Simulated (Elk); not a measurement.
**CdSe: equation of state with LDA**

CdSe:

```
CELL_PARAMETERS angstrom
0.00000 3.07027 3.07027
3.07027 0.00000 3.07027
3.07027 3.07027 0.00000
ATOMIC_POSITIONS crystal
Cd 0.00000 0.00000 0.00000
Se 0.25000 0.25000 0.25000
```

Measurements of this composition are mostly on another form, of space group No. 186.

- Program: Elk 11.2.3 (patched build)
- Task: equation of state
- Functional: LDA
- Potentials or basis: APW+lo converged
- rgkmax: 10
- k mesh: 8 × 8 × 8
- Occupations: fermi-dirac, width 0.05 eV
- Spin: no spin polarisation
- Muffin-tin radii: Cd 2.45, Se 2.26 bohr
- gmaxvr: 20
- lmaxapw: 10
- lmaxo: 8
- nrmtscf: 1.5
- nxlo: 2
- lorbcnd: yes
- nempty: 8
- epspot: 1e-06
- epsengy: 1e-05
- maxscl: 120
- tforce: yes

The equilibrium volume is 27.12 Å³/atom (rough: see the caveat) and the bulk modulus is 58 GPa (rough).

Energy against volume, from the lowest point:
| volume (Å³/atom) | energy (meV/atom) |
| --- | --- |
| 27.206 | 0.00 |
| 27.784 | 2.77 |
| 28.363 | 9.46 |
| 28.942 | 19.60 |
| 29.521 | 32.74 |
| 30.100 | 48.61 |
| 30.679 | 66.82 |

All runs of the series together: 21 min on 2 threads of Arm Neoverse V1, with other jobs on the host.

Caveat: the minimum lies near or beyond the end of the volumes run.
